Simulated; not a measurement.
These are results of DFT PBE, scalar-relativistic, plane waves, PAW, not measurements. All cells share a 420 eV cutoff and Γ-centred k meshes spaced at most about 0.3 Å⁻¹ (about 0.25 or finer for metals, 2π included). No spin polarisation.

These are static total energies at zero pressure.

Question: Which of these relaxed structures of TiMo is the lowest in energy?
A.

Space group P4/mmm (No. 123). a = 3.666 Å, b = 3.666 Å, c = 2.620 Å, α = 90.00°, β = 90.00°, γ = 90.00°
```csv
atom,site,symmetry,x,y,z
Ti,1a,4/mmm,0.0000,0.0000,0.0000
Mo,1c,4/mmm,0.5000,0.5000,0.0000
```

B.

Space group Cmmm (No. 65). a = 3.184 Å, b = 4.663 Å, c = 4.299 Å, α = 90.00°, β = 90.00°, γ = 90.00°
```csv
atom,site,symmetry,x,y,z
Ti,2c,mmm,0.5000,0.0000,0.5000
Mo,2a,mmm,0.0000,0.0000,0.0000
```

Answer: B. The other, A, lies 0.93 eV/atom higher. Counting all near atoms (those within 1.25 times the shortest distance at each site; a plus sign parts nearer from farther groups): B has Ti 8+6, Mo 8+6; A has Ti 6, Mo 6. Origin: A, invented; B, reached from a Materials Project cell. Shaken at random and relaxed again, B came back.

Cells without such a test can be saddle points. Some structure types and database cells were kept out of the candidates from the start, so a known form may be missing.
